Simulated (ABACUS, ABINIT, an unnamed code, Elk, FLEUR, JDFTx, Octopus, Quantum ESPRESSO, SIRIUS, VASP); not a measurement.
# GaN: 11 runs at one level of theory

```
Ga N
1.0
     0.00000    2.25350    2.25350
     2.25350    0.00000    2.25350
     2.25350    2.25350    0.00000
Ga N
1 1
Direct
  0.00000 0.00000 0.00000
  0.25000 0.25000 0.25000
```

The cell is a database's computed one, not the measured one.

Alike in all runs: task single point; functional PBE; k mesh 10 × 10 × 10; occupations fermi-dirac, width 0.05 eV; no spin polarisation; no spin-orbit coupling. Pressure is positive in compression and, in plane waves, holds the error of the finite cutoff, which the unnamed code's Pulay term estimates and takes out.

```csv
program and potentials,plane-wave cutoff (eV),notes,band gap (eV),pressure (GPa)
"FLEUR, all-electron, FLAPW",-,-,1.73,-
"ABINIT, JTH PAW PBE v2.0",707,-,1.71,5.54
"Elk, all-electron APW+lo, large basis",-,-,1.73,-
"unnamed code, all-electron LAPW, scalar-relativistic",-,-,1.73,4.93
"VASP, PBE PAW files Ga_d, N, 520 eV",520,-,1.72,5.06
"SIRIUS, PseudoDojo 0.4.1 PBE standard (scalar relativistic)",1152,-,1.76,5.19
"ABACUS, PseudoDojo NC SR 0.4.1 PBE standard, plane waves",1143,-,1.76,5.18
"Octopus, pseudodojo_pbe (PseudoDojo 0.5, PBE)",-,-,1.76,-
"JDFTx, PseudoDojo-SR-PBE-0.5-standard",1143,-,1.76,5.19
"Quantum ESPRESSO, SSSP 1.3 efficiency PBE",952,-,1.75,4.54
"unnamed code, unnamed-code PAW (earlier soft set)",420,Pulay term of +0.30 GPa included,1.72,5.06
```

The band gap spans 1.71 (ABINIT, JTH PAW PBE v2.0) to 1.76 eV (ABACUS, PseudoDojo NC SR 0.4.1 PBE standard, plane waves), with all-electron results at 1.73. The pressure spans 4.54 (Quantum ESPRESSO, SSSP 1.3 efficiency PBE) to 5.54 GPa (ABINIT, JTH PAW PBE v2.0), with all-electron results at 4.93.

Differences between rows come from potentials, basis sets and numerical settings, since the functional is the same but for its coding. Runs on potential files found faulty are left out.

All eleven runs give zinc-blende GaN a gap close to the all-electron 1.73 eV, far below the measured one. The shortfall therefore belongs to the functional, not to the potentials: a semilocal Kohn-Sham gap lacks the derivative discontinuity. PBE also places the Ga 3d states too shallow, which exaggerates their repulsion with the N 2p states at the valence-band top and narrows the gap further.

The three PAW runs fall slightly below the all-electron gap and the four PseudoDojo runs slightly above it, probably through their different treatment of the Ga core and semicore. The pressures don't follow the same grouping.

Every computed pressure is positive, so PBE would expand this cell, which suggests that the database relaxed it with a functional that binds more tightly. Because the conduction-band minimum is an antibonding, s-like state that falls as the bonds lengthen, the gap at PBE's own equilibrium volume should be smaller still, and the disagreement with experiment larger.

Run times (inputs of 2 atoms): PBE single point in Quantum ESPRESSO, 67 s on one thread. The hosts were shared, so the times are rough. The unnamed code was a development build. Quantum ESPRESSO was version 7.5.
